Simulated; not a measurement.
**YTe: a sweep of one setting**

```xyz
2
Lattice="0.0000 3.0803 3.0803 3.0803 0.0000 3.0803 3.0803 3.0803 0.0000" Properties=species:S:1:pos:R:3 pbc="T T T"
Y     0.0000    0.0000    0.0000
Te    3.0803    3.0803    3.0803
```

Atoms are numbered in the order listed.

Conventional cell: a = 6.161 Å, b = 6.161 Å, c = 6.161 Å, α = 90.00°, β = 90.00°, γ = 90.00°. Y (atom 1) has 6 Te at 3.08 Å as nearest neighbours. Te (atom 2) is surrounded by 6 Y at 3.08 Å.

The cell is the one relaxed in the Materials Project (mp-1708), not relaxed further here; entries there can be hypothetical.

Spin polarisation is left out, and whether a magnetic state lies lower isn't shown here.

Spin–orbit coupling is left out, though it moves levels of the heavy atoms by tenths of an eV or more.

Computed with an electronic-structure code, DFT, PBEsol, all-electron LAPW, scalar-relativistic.

The runs use a Γ-centred 9×9×9 k mesh, Fermi–Dirac smearing of 0.08 eV, basis error target 1 meV/atom, no spin polarisation. One setting is then changed at a time.

```json
{"k mesh": "9×9×9 (base)", "free energy less the base's (meV/atom)": "0.0", "P (GPa)": "-2.47", "cutoff chosen (eV)": "182"}
{"k mesh": "3×3×3", "free energy less the base's (meV/atom)": "27.6", "P (GPa)": "-2.02", "cutoff chosen (eV)": "182"}
{"k mesh": "4×4×4", "free energy less the base's (meV/atom)": "-8.3", "P (GPa)": "-2.43", "cutoff chosen (eV)": "182"}
{"k mesh": "7×7×7", "free energy less the base's (meV/atom)": "2.9", "P (GPa)": "-2.45", "cutoff chosen (eV)": "182"}
{"k mesh": "13×13×13", "free energy less the base's (meV/atom)": "2.4", "P (GPa)": "-2.44", "cutoff chosen (eV)": "182"}
```

Run times: 5 timed runs behind this (inputs of 2 atoms) took 1.7 to 14 s of wall time each (median 5.2 s), on one thread of Intel Xeon 6975P-C (Granite Rapids), where recorded. Launch command: `dft run input.yaml --threads 1 --pin off --max-ram 2048MiB --backend cpu --events-out ev --progress --plain --runs-dir out`. Some hosts were shared, so the times are rough. The program was a development build.
